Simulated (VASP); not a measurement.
Wanted: the native input for a VASP 6.6.1 run.

```
Task                   : single point
Functional             : PBEsol
Potentials or basis    : VASP PAW PBE potentials, release 64 (Cs_sv, I)
Cutoff                 : 520 eV
k mesh                 : 6 × 6 × 6
Occupations            : gaussian, width 0.05 eV
Spin                   : no spin polarisation
Dipole correction      : no
Further INCAR settings : ALGO = Normal; EDIFF = 1e-06; NBANDS = 15
```

The structure of CsI lies in POSCAR:

```
CsI
1.0
    4.1842860356      0.0000000000      0.0000000000
    0.0000000000      4.1842860356      0.0000000000
    0.0000000000      0.0000000000      5.4395718463
Cs I
1 1
Direct
    0.0000000000      0.0000000000      0.0000000000
    0.5000000000      0.5000000000      0.5000000000
```

The input as run:

INCAR

```
SYSTEM = CsI
PREC     = Accurate       ! precision mode
ENCUT    = 520            ! plane-wave cutoff, eV
EDIFF    = 1E-6           ! SCF threshold, eV
ISMEAR   = 0              ! smearing method
SIGMA    = 0.05           ! smearing width, eV
LREAL    = .FALSE.        ! projectors in reciprocal space
LASPH    = .TRUE.         ! aspherical terms in the spheres
NELM     = 100            ! most SCF steps
ALGO     = Normal         ! electronic algorithm
ISIF     = 2              ! what is computed and relaxed
LWAVE    = .FALSE.        ! write WAVECAR
LCHARG   = .TRUE.         ! write CHGCAR
GGA      = PS             ! functional
LELF     = .TRUE.         ! ELF
LVHAR    = .TRUE.       
NBANDS   = 15             ! bands
```

KPOINTS

```
regular mesh
0
G
  6 6 6
  0 0 0
```

Potentials or basis: VASP PAW PBE potentials, release 64 (Cs_sv, I).

Launch:

```sh
$ cat potpaw_PBE.64/Cs_sv/POTCAR potpaw_PBE.64/I/POTCAR > POTCAR
$ mpirun -np 1 vasp_std > vasp.out
```

It gave:

```
Pressure               : -0.5 GPa
Band gap on the k mesh : 2.25 eV, indirect (least direct gap 2.43 eV)
```

Caveat: the PAW data sets were made with another functional, which shifts forces and pressure a little; spin-orbit coupling is left out, which moves the levels of the heavy elements.

Wall time 25 s on 1 thread of Intel(R) Xeon(R) 6975P-C (Granite Rapids), on a shared host, peak memory 0.22 GiB.
